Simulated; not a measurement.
**CsI: under pressure**

This session takes CsI and sets out to relax the cell, relax to small forces and stress and follow cell and modes under pressure.

Method: DFT PBEsol, scalar-relativistic, plane waves, PAW.

## (1) The starting structure

The structure is cubic, space group Pm-3m (No. 221). Conventional cell: a = 4.567 Å, b = 4.567 Å, c = 4.567 Å, α = 90.00°, β = 90.00°, γ = 90.00°. Cs (site symmetry m-3m) is surrounded by 8 I at 3.95 Å. Around I (site symmetry m-3m) lie 8 Cs at 3.95 Å.

As a file:

```cif
data_structure
_symmetry_space_group_name_H-M 'P 1'
_symmetry_Int_Tables_number 1
_cell_length_a 4.5667
_cell_length_b 4.5667
_cell_length_c 4.5667
_cell_angle_alpha 90.000
_cell_angle_beta 90.000
_cell_angle_gamma 90.000
_cell_volume 95.24
loop_
_atom_site_label
_atom_site_type_symbol
_atom_site_fract_x
_atom_site_fract_y
_atom_site_fract_z
_atom_site_occupancy
Cs1 Cs 0.00000 0.00000 0.00000 1
I1 I 0.50000 0.50000 0.50000 1
```

The structure comes from the Crystallography Open Database.

## (2) Quick check of gap, pressure and forces

File input.yaml:

```yaml
crystal:
  lattice:
    - [4.5667, 0.0, 0.0]
    - [0.0, 4.5667, 0.0]
    - [0.0, 0.0, 4.5667]
  atoms:
    - { symbol: Cs, position: [0.0, 0.0, 0.0] }
    - { symbol: I, position: [0.5, 0.5, 0.5] }
basis:
  ecutwfc: 420
kpoints:
  mp_grid: { grid: [4, 4, 4] }
hamiltonian:
  xc: pbesol
scf:
  occupations: { method: gaussian, width: 0.1 }
output:
  forces: true
  stress: true
  eigenvalues: true
```

Started as:

```
$ dft run input.yaml --threads 1 --pin off --max-ram 1228MiB --backend cpu --events-out ev --progress --plain --runs-dir out
```

Standard output:

```text
Warning: RAYON_NUM_THREADS=1 ignored (pool sized by the plan → 1); use --threads N
Engine: dft, x86_64-unknown-linux-gnu
Pseudopotentials: kind: paw
Pseudopotential: Cs, paw, valence charge 9, recommended cutoff 420 eV (normal), Cs.paw
Pseudopotential: I, paw, valence charge 17, recommended cutoff 420 eV (normal), I.paw
Functional definition: PBEsol
  exchange = pbesol_x
  correlation = pbesol_c
Crystal: 2 atoms, lattice volume = 95.237 Å³
Basis set: ecut = 420 eV, 1863 PW (Γ), exchange–correlation on 64×64×64 points (8 copies of the dense FFT grid, shifted against one another)
Bands: 17, of which v1, the nominal top of the filled ones, is band 13 counted from 1 (12 counted from 0)
Symmetry: 48 space group operations
Space group: Pm-3m (ITA 221), of the structure as read, at distance tolerance 4.6e-5 Å
k-points: 10 of 64
Non-local potential: Cs, projectors of the file, l = 0: 3, l = 1: 2, l = 2: 2, l = 3: 2
Non-local potential: I, projectors of the file, l = 0: 2, l = 1: 2, l = 2: 2, l = 3: 2
PAW form: soft (Blöchl's): semilocal exchange-correlation on the pseudo side does not see the compensation charge
PAW frozen core: Cs, regenerated for the run's functional, and the local potential with it (the file was generated under x = pbe(κ = 0.804, μ = 0.2195149727645171), c = pbe(β = 0.06672455060314922))
PAW frozen core: I, regenerated for the run's functional, and the local potential with it (the file was generated under x = pbe(κ = 0.804, μ = 0.2195149727645171), c = pbe(β = 0.06672455060314922))
PAW one-centre angular grid: Cs, 194 points (default); XC on 64 Gauss nodes
PAW one-centre angular grid: I, 590 points (default); XC on 64 Gauss nodes
Initial density: superposition of atomic densities (neutral atoms: chi_scale 0, normalization atom), corrected by the library's trained network
Initial wavefunctions: pseudopotential atomic-orbital guess
Functional: x = pbesol(κ = 0.804, μ = 0.12345679012345678), c = pbesol(β = 0.046)
SCF iter   1: F=—  HF=-13021.163921 eV  |F-HF|=—  |Δ(HF+E_count)|=         —  Δρ=1.51e-3  dr2=2.53e-3  ethr=1.77e-3  ⟨swp⟩=8.0  Hψ=971  notcnv=0
preconditioner: auto → Resta (q_TF=auto, 2.197 Å⁻¹)  ε∞=2.7  [insulator: Δε(μ)=3.706 eV  Ē_g=10.765 eV  σ=0.100 eV  W_gap=1.00  n_scr=18 (ndim 8)  ℏωp=14.2 eV  f_vac=0.025  D(μ)=0.00/eV (n_scr^D=0)  ε∞_Penn≈2.7]
SCF iter   2: F=—  HF=-13021.164019 eV  |F-HF|=—  |Δ(HF+E_count)|=   9.78e-5  Δρ=8.70e-4  dr2=7.80e-4  ethr=9.72e-6  ⟨swp⟩=2.8  Hψ=396  notcnv=0
SCF iter   3: F=—  HF=-13021.164463 eV  |F-HF|=—  |Δ(HF+E_count)|=   4.44e-4  Δρ=1.40e-4  dr2=1.87e-5  ethr=3.00e-6  ⟨swp⟩=2.0  Hψ=240  notcnv=0
SCF iter   4: F=—  HF=-13021.164496 eV  |F-HF|=—  |Δ(HF+E_count)|=   3.28e-5  Δρ=5.47e-5  dr2=3.99e-6  ethr=7.21e-8  ⟨swp⟩=2.0  Hψ=300  notcnv=0
SCF iter   5: F=—  HF=-13021.164495 eV  |F-HF|=—  |Δ(HF+E_count)|=   1.19e-6  Δρ=1.27e-5  dr2=1.40e-7  ethr=1.53e-8  ⟨swp⟩=2.0  Hψ=300  notcnv=0
SCF iter   6: F=-13021.164495 eV  HF=-13021.164495 eV  |F-HF|=1.68e-8  |Δ(HF+E_count)|=   3.41e-7  Δρ=4.05e-6  dr2=1.62e-8  ethr=3.85e-10  ⟨swp⟩=7.7  Hψ=855  notcnv=0
SCF 1 converged in 6 iterations: F = -13021.164495 eV  dr2 = 1.62e-8
SCF converged after 6 iterations
Free energy (F): -13021.164495 eV
Harris-Foulkes:  -13021.164495 eV  (|F-HF|=1.68e-8)
Internal energy: -13021.164495 eV  (E = F + TS)
E sigma→0 (E₀):  -13021.164495 eV
Fermi energy:    5.724781 eV
--- Per-component energies (eV) ---
  E_band       = -436.967070
  E_kinetic    = 331.853566
  E_local      = -2450.304448  (includes V_loc(G=0)·N_el)
  E_nonlocal   = -57.107606
  E_hartree    = 1216.880287
  E_xc         = -300.249793
  E_vxc        = -255.109668  (∫ρ·V_xc dr)
  E_paw        = -9720.802723  (= ΣΔE_a)
  E_vpaw       = -440.051338  (= ΣTr[D̂ρ^β])
  E_aug_tail   = 0.000027  (compensation charges beyond the density's cutoff)
  E_ewald      = -2041.990108
  E_core_change = 0.556302  (= ΣΔE_core)
  E_smearing   = -0.000000  (= −TS)
  E_closure    = 0.000000  (closes the sum)
  Σ components = -13021.164495   (vs F -13021.164495, Δ=0.00e0)
--- Forces (eV/Å), atoms counted from 1 ---
  atom   1  Cs     0.00000000    -0.00000000     0.00000000
  atom   2  I      0.00000000    -0.00000000    -0.00000000
  max |Σ_I F_I| component: 4.42e-29 eV/Å
--- Stress (GPa, compression-positive) ---
       -0.436953      -0.000000       0.000000
       -0.000000      -0.436953       0.000000
        0.000000       0.000000      -0.436953
  P = ⅓ Tr σ = -0.4370 GPa (-4.370 kbar)
--- Band table (eV; the first three rows and the last of 10) ---
  k-point 0: bands = ["-39.0007", "-39.0007", "-39.0007", "-38.9993", "-38.9993", "-16.4828", "-6.8271", "-3.1628", "-3.1628", "-3.1628", "3.7790", "3.7790", "3.7790", "7.5802", "7.9633", "7.9633", "11.6315"]
  k-point 1: bands = ["-39.0007", "-39.0007", "-39.0007", "-38.9993", "-38.9992", "-16.4703", "-6.8315", "-3.2433", "-3.1301", "-3.1301", "2.9047", "3.7034", "3.7034", "8.3292", "8.7192", "9.2237", "11.4928"]
  k-point 2: bands = ["-39.0008", "-39.0008", "-39.0007", "-38.9993", "-38.9991", "-16.4577", "-6.8391", "-3.3070", "-3.0967", "-3.0967", "2.2746", "3.6244", "3.6244", "8.9948", "10.2166", "10.4938", "10.5167"]
  k-point 9: bands = ["-39.0008", "-39.0008", "-39.0008", "-38.9990", "-38.9990", "-16.4138", "-6.5514", "-3.4208", "-3.4208", "-3.4208", "2.5400", "2.5400", "2.5400", "10.9343", "10.9343", "10.9343", "11.6892"]
```

Run time: 1.9 s. Hardware: 1 thread of Intel Xeon Platinum 8259CL at 2.50GHz (Skylake/Cascade Lake), shared host; peak memory 0.39 GiB.

The probe gives pressure -0.4 GPa, largest force 0.00 eV/Å, gap on this mesh 3.71 eV. By this gap the next run takes a mesh of 6×6×6 and a smearing of 0.02 eV.

## (3) Relaxing cell and atoms

Changes to input.yaml since step 2:

```diff
@@ -11,3 +11,3 @@
 kpoints:
-  mp_grid: { grid: [4, 4, 4] }
+  mp_grid: { grid: [6, 6, 6] }
 hamiltonian:
@@ -15,3 +15,3 @@
 scf:
-  occupations: { method: gaussian, width: 0.1 }
+  occupations: { method: gaussian, width: 0.02 }
 output:
@@ -20 +20,6 @@
   eigenvalues: true
+relax:
+  adjacent_minimum: "off"
+  f_tol: 0.005
+  max_steps: 80
+  cell: { stress_tol: 0.05 }
```

Started as:

```
$ dft run input.yaml --threads 1 --pin off --max-ram 1228MiB --backend cpu --events-out ev --progress --plain --runs-dir out
```

Standard output (excerpt; [...] marks lines left out):

```text
Warning: RAYON_NUM_THREADS=1 ignored (pool sized by the plan → 1); use --threads N
[...]
[... 4 set-up lines as earlier in the session ...]
[...]
Crystal: 2 atoms, lattice volume = 95.237 Å³
[...]
  F+E_penalty+E_count = -13021.17282876 eV   max|allowed force component| = 5.801e-30 eV/Å   (the final SCF, on the basis selected at the relaxed cell)
  cell:  # Å, volume = 91.3271 Å³
    - [4.503323698160418, 2.307103579213876e-33, -5.456801509097168e-34]
    - [3.0774755569687705e-33, 4.503323698160418, 0.0]
    - [-5.456801509097168e-34, 0.0, 4.503323698160418]
  atoms:
    - { symbol: Cs, position: [-1.1861252037332105e-35, 3.5144450492689824e-36, 2.196528155447906e-36] }
    - { symbol: I, position: [0.5, 0.5, 0.5] }
```

It took 10 s on 1 thread of Intel Xeon Platinum 8259CL at 2.50GHz (Skylake/Cascade Lake), shared host; peak memory 0.44 GiB.

Step by step:

```
step  E - E(step 1) (eV/cell)  largest force component (eV/Å)  pressure (GPa)  volume (Å³)
   1                   0.0000                          0.0000           -0.45        95.24
   2                  -0.0030                          0.0000           -0.32        94.02
   3                  -0.0056                          0.0000            0.03        91.33
   4                  -0.0054                          0.0000            0.03        91.33
```

Step 1 is the start. Step 4 repeats the geometry before it on a plane-wave basis chosen anew for that cell, so its energy need not be comparable with the rows above.

|  | before | after | change |
| --- | --- | --- | --- |
| a (Å) | 4.567 | 4.503 | -1.4 % |
| b (Å) | 4.567 | 4.503 | -1.4 % |
| c (Å) | 4.567 | 4.503 | -1.4 % |
| volume (Å³/atom) | 47.62 | 45.66 | -4.1 % |
| shortest distance (Å) | 3.955 | 3.900 | -1.4 % |
| space group (0.01 Å) | Pm-3m | Pm-3m | same |

Forces and stress were held to the start's 48 operations: a distortion of lower symmetry was not tested.

## (4) A stricter relaxation

Response runs need a geometry at rest under their own mesh and occupations; hence this stricter relaxation.

File input.yaml:

```yaml
crystal:
  lattice:
    - [4.5033236982, 0.0, 0.0]
    - [0.0, 4.5033236982, 0.0]
    - [0.0, 0.0, 4.5033236982]
  atoms:
    - { symbol: Cs, position: [0.0, 0.0, 0.0] }
    - { symbol: I, position: [0.5, 0.5, 0.5] }
basis:
  ecutwfc: 420
kpoints:
  mp_grid: { grid: [6, 6, 6] }
hamiltonian:
  xc: pbesol
scf:
  occupations: { method: fixed }
output:
  forces: true
  stress: true
  eigenvalues: true
relax:
  adjacent_minimum: "off"
  f_tol: 0.001
  max_steps: 60
  cell: { stress_tol: 0.01 }
```

Started as:

```
$ dft run input.yaml --threads 1 --pin off --max-ram 1228MiB --backend cpu --events-out ev --progress --plain --runs-dir out
```

Standard output (excerpt; [...] marks lines left out):

```text
Warning: RAYON_NUM_THREADS=1 ignored (pool sized by the plan → 1); use --threads N
[...]
[... 4 set-up lines as earlier in the session ...]
[...]
Crystal: 2 atoms, lattice volume = 91.327 Å³
[...]
  cell:  # Å, volume = 91.5569 Å³
    - [4.507098324441668, 1.0271626370065257e-33, 0.0]
    - [1.0271626370065257e-33, 4.507098324441668, -2.0061770254033706e-36]
    - [8.024708101613482e-36, -2.0061770254033706e-36, 4.507098324441668]
  atoms:
    - { symbol: Cs, position: [8.909761605894863e-37, -7.656826284972722e-38, -8.352901473923249e-38] }
    - { symbol: I, position: [0.49999999999999994, 0.49999999999999994, 0.49999999999999994] }
```

It took 9.2 s on 1 thread of Intel Xeon Platinum 8259CL at 2.50GHz (Skylake/Cascade Lake), shared host; peak memory 0.44 GiB.

The steps of the relaxation:

```csv
step,E - E(step 1) (eV/cell),largest force component (eV/Å),pressure (GPa),volume (Å³)
1,0.0000,0.0000,0.03,91.33
2,0.0000,0.0000,0.02,91.41
3,0.0000,0.0000,0.00,91.56
4,0.0000,0.0000,0.00,91.56
```

Step 1 is the start. Step 4 repeats the geometry before it on a plane-wave basis chosen anew for that cell, so its energy need not be comparable with the rows above.

|  | before | after | change |
| --- | --- | --- | --- |
| a (Å) | 4.503 | 4.507 | +0.1 % |
| b (Å) | 4.503 | 4.507 | +0.1 % |
| c (Å) | 4.503 | 4.507 | +0.1 % |
| volume (Å³/atom) | 45.66 | 45.78 | +0.3 % |
| shortest distance (Å) | 3.900 | 3.903 | +0.1 % |
| space group (0.01 Å) | Pm-3m | Pm-3m | same |

The run keeps the 48 symmetry operations of the start, so it could not have lowered the symmetry.

(Continued in part 2 of 4.)
